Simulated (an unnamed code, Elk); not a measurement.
PtS2: Kohn–Sham core eigenvalues

```
CELL_PARAMETERS angstrom
3.54320 0.00000 0.00000
-1.77160 3.06850 0.00000
0.00000 0.00000 5.03880
ATOMIC_POSITIONS crystal
Pt 0.00000 0.00000 0.00000
S 0.33333 0.66667 0.25000
S 0.66667 0.33333 0.75000
```

Atom numbers follow the list: Pt1, S2, S3.

The cell is COD entry 1534743, as deposited and not checked against the literature; nothing was relaxed. Its inner coordinates are ideal values, not refined ones.

Computed with Elk 11.2.3 with local patches, DFT, PBE, all-electron APW+lo, Dirac cores, scalar-relativistic bands.

Sampling and basis: a Γ-centred 11×11×7 k mesh, Fermi–Dirac smearing of 0.0544 eV, R·Kmax = 8 on the mean sphere radius, lmax = 10, no spin polarisation; Elk's stock basis has no local orbital for empty d or f shells, so empty levels can lie too high; the unnamed code's LAPW agrees with Elk's plain run of this crystal within 0.15 eV in the gap (where the two part, Elk's levels and gaps are left out).

Levels are Kohn–Sham eigenvalues in eV below the valence-band top. Cores are solved by the Dirac equation on point nuclei, without Breit or QED terms; the bands are scalar-relativistic. These are initial-state values: measured binding energies are usually larger (except deep s levels of the heaviest atoms), while splittings and shifts carry over better.

Pt1 (sphere radius 2.33 bohr, 75.91 e inside): 1s 78314.0, 2s 13745.8, 2p1/2 13172.4, 2p3/2 11443.2, 3s 3227.3, 3p1/2 2970.4, 3p3/2 2590.2, 3d3/2 2163.4, 3d5/2 2081.5, 4s 692.04, 4p1/2 583.12, 4p3/2 492.57, 4d3/2 314.41, 4d5/2 297.58, 5s 99.50

Q: List the core levels of S2.

A: 1s 2400.3, 2s 206.29, 2p1/2 151.92, 2p3/2 150.66.

Q: What are the spin–orbit splittings of the core shells of Pt1?

A: 2p 1729.2 eV, 3p 380.2 eV, 3d 81.9 eV, 4p 90.6 eV, 4d 16.8 eV.

Wall times with 3 atoms in the input: unnamed code, 94 s on one thread of Arm Neoverse V1. The unnamed code was a development build.
